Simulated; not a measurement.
## Equation of state of LiHg

```cif
data_structure
_symmetry_space_group_name_H-M 'Pm-3m'
_symmetry_Int_Tables_number 221
_cell_length_a 3.2870
_cell_length_b 3.2870
_cell_length_c 3.2870
_cell_angle_alpha 90.000
_cell_angle_beta 90.000
_cell_angle_gamma 90.000
_cell_volume 35.51
loop_
_atom_site_label
_atom_site_type_symbol
_atom_site_symmetry_multiplicity
_atom_site_Wyckoff_symbol
_atom_site_fract_x
_atom_site_fract_y
_atom_site_fract_z
_atom_site_occupancy
Li1 Li 1 a 0.00000 0.00000 0.00000 1
Hg1 Hg 1 b 0.50000 0.50000 0.50000 1
```

The runs use the primitive cell with vectors (3.287, 0.000, 0.000), (0.000, 3.287, 0.000), (0.000, 0.000, 3.287) Å, to which the k mesh refers.

The cell is COD entry 9008816, as deposited and not checked against the literature; nothing was relaxed.

No spin–orbit coupling, which matters for the heavy atoms here.

Levels of theory: DFT, PBE, all-electron LAPW, scalar-relativistic; DFT, PBE, PAW with the program's default frozen-core files, scalar-relativistic.

For LAPW: a Γ-centred 12×12×12 k mesh, Fermi–Dirac smearing of 0.05 eV, basis error target 0.25 meV/atom, no spin polarisation. PAW takes a cutoff of 420 eV at this cell. The runs share mesh, smearing and spin set-up. Plane-wave (PAW) pressures include the program's estimate of the Pulay term.

The cell above is scaled evenly, with fractional coordinates and shape held.

| V/V(cell) | V (Å³/atom) | P, LAPW (GPa) | P, PAW (GPa) | free energy over the lowest listed, PAW (meV/atom) |
| --- | --- | --- | --- | --- |
| 0.9500 | 16.869 | 4.04 | 4.05 | 19.8 |
| 0.9750 | 17.313 | ? | ? | ? |
| 1.0000 | 17.757 | 1.67 | 1.69 | 4.2 |
| 1.0250 | 18.201 | 0.73 | 0.74 | 0.9 |
| 1.0500 | 18.645 | -0.07 | -0.06 | 0.0 |

(1) Fill in the row V/V(cell) = 0.9750.

(2) What do Birch–Murnaghan fits to the pressures give?

Answers

(1) P, LAPW (GPa) = 2.77, P, PAW (GPa) = 2.78, free energy over the lowest listed, PAW (meV/atom) = 10.4.

(2) LAPW: V0 = 18.60 Å³/atom, B0 = 32 GPa, B0′ = 5.3; PAW: V0 = 18.61 Å³/atom, B0 = 32 GPa, B0′ = 5.3.

Run times: 10 timed runs behind this (inputs of 2 atoms) took 2.8 to 14 s of wall time each (median 10 s), on one thread of AMD EPYC 9R14 (Zen 4). Launch command: `dft run input.yaml --threads 1 --pin off --max-ram 2048MiB --backend cpu --events-out ev --progress --plain --runs-dir out`. The hosts were shared with other jobs. The program was a development build.
